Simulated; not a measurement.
Crystal: Sn2Ir.

```
Ir Sn
1.0
     0.00000    3.16900    3.16900
     3.16900    0.00000    3.16900
     3.16900    3.16900    0.00000
Ir Sn
1 2
Cartesian
  0.0000 0.0000 0.0000
  4.7535 4.7535 4.7535
  1.5845 1.5845 1.5845
```

Base run:

| Property | Result |
| --- | --- |
| Program | unnamed code |
| Functional | r2SCAN |
| Potentials or basis | all-electron LAPW, scalar-relativistic |
| Cutoff | 252 eV |
| Density cutoff | 1010 eV |
| Basis error allowed | 0.002 eV/atom |
| k mesh | 7 × 7 × 7 |
| Occupations | fermi-dirac, width 0.05 eV |
| Spin | no spin polarisation |

Its results: pressure 1.6 GPa.

Problem. The run is repeated on the same cell with these changes: functional from r2SCAN to PBEsol; k mesh from 7 × 7 × 7 to 5 × 5 × 5. What comes out?

Solution. Pressure 0.8 GPa.

Several settings changed at once, so the effect can't be laid on one alone.

Caveats: the k mesh is thin for a metal, which can move the energy by tens of meV per atom (some runs).

Not every run made on this cell is shown here.

Wall-clock times with 3 atoms in the input: PBEsol band structure, 11 s on 2 threads of Arm Neoverse V2; r2SCAN band structure, 19 s on 2 threads of Arm Neoverse V1. Each time covers all that its run computed. The hosts were shared, and the program was a development build.
